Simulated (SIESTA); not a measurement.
The system is MnCdS2, a slab with vacuum.

```
Mn S Cd
1.0
     4.08110    0.00000    0.00000
    -2.04055    3.53434    0.00000
     0.00000    0.00000   25.80619
Mn S Cd
2 4 2
Direct
  0.00000 0.00000 0.29063
  0.00000 0.00000 0.54686
  0.66667 0.33333 0.31862
  0.00000 0.00000 0.45314
  0.66667 0.33333 0.57485
  0.00000 0.00000 0.70937
  0.66667 0.33333 0.41727
  0.66667 0.33333 0.67350
```

Alike in all runs: program SIESTA 5.4.2; functional PBE; potentials or basis PseudoDojo 0.4 standard (PBE files); basis DZP (energy shift 0.003 Ry; two zetas on semicore shells); grid cutoff 800 Ry; energy shift 0.003 Ry; k mesh 6 × 6 × 1; occupations fermi-dirac, width 0.05 eV.

The same cell was started in several ways:

```csv
start,free energy over the lowest (meV/atom),net moment (μB),site or absolute moments (μB),gap
"collinear spin, antiferromagnetic start of up to 4 μB",0.0,-0.19,"Mn +4.59, -4.70; S +0.04, -0.03, -0.07, +0.02; Cd -0.03, -0.00",none (metal or under the smearing width)
"collinear spin, ferromagnetic start of up to 4 μB",0.7,9.50,"Mn +4.60, +4.71; S +0.05, +0.04, +0.07, -0.01; Cd +0.04, +0.00",none (metal or under the smearing width)
"collinear spin, afm_larger start of up to 5.5 μB",0.0,-0.19,"Mn +4.59, -4.70; S +0.04, -0.03, -0.07, +0.02; Cd -0.03, -0.00",none (metal or under the smearing width)
"collinear spin, ferrimagnetic start of up to 4 μB",0.0,-0.19,"Mn +4.59, -4.70; S +0.04, -0.03, -0.07, +0.02; Cd -0.03, -0.00",none (metal or under the smearing width)
"collinear spin, zero start",622.3,0.00,-,none (metal or under the smearing width)
"collinear spin, fm_larger start of up to 5.5 μB",0.7,9.50,"Mn +4.60, +4.71; S +0.05, +0.04, +0.07, -0.01; Cd +0.04, +0.00",none (metal or under the smearing width)
```

The spin-polarised runs without a constraint all converged, yet they end up to 622 meV/atom apart: a converged run can sit in a state that isn't the lowest. A still lower state may exist.

Caveats: the cell is far from rest, so the order of the states can change on relaxing; the basis of atomic orbitals isn't converged, which shifts pressures, moduli and gaps; semilocal functionals often make such compounds metallic where correlation or magnetic order opens a gap, which also shifts bond lengths.

Run times: 6 timed runs behind this (PBE single point; inputs of 8 atoms) took 3.1 to 5.3 min of wall time each (median 4.1 min), on one thread of Arm Neoverse V1. Launch command of the longest: `siesta MnCdS2.fdf > MnCdS2.out 2>&1`. The hosts were shared with other jobs.
